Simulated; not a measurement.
PtAu: hydrostatic pressure series

Method: DFT PBEsol, scalar-relativistic, plane waves, PAW. Settings: 420 eV cutoff, 18×18×18 k-mesh, Gaussian smearing of 0.10 eV, no spin polarisation.

Starting point, cell and atoms relaxed:

```xyz
2
Lattice="1.4043 0.8108 4.6660 -1.4043 0.8108 4.6660 0.0000 -1.6216 4.6660" Properties=species:S:1:pos:R:3 pbc="T T T"
Pt    0.0000    0.0000    6.9989
Au    0.0000    0.0000    0.0000
```

Cell and atoms are relaxed at each pressure within the symmetry of the start, at zero temperature, so transitions that lower the symmetry aren't seen. The k-mesh given is that at zero pressure and may differ at others. a, b and c are the lengths of the cell vectors above.

Spin–orbit coupling is left out, which can shift energies with elements as heavy as these.

```csv
P (GPa),V (Å³/atom),V/V0,a (Å),b (Å),c (Å)
-2,16.08,1.009,4.956,4.956,4.956
0,15.94,1.000,4.940,4.940,4.940
2,15.80,0.992,4.924,4.924,4.924
5,15.61,0.980,4.899,4.899,4.899
10,15.33,0.962,4.867,4.867,4.867
20,14.83,0.931,4.808,4.808,4.808
40,14.07,0.883,4.717,4.717,4.717
```

**Question.** What bulk modulus and pressure derivative fit these points?

**Answer.** A third-order Birch–Murnaghan fit gives B0 = 228 GPa and B0' = 5.5.

Cost: 7 of the runs behind this (inputs of 2 atoms) needed 2.3 to 3.7 min of wall time each (median 3.1 min), on one thread (processor not recorded). Of these: PBEsol cell relaxation, 3.7 min. The program was a development build.
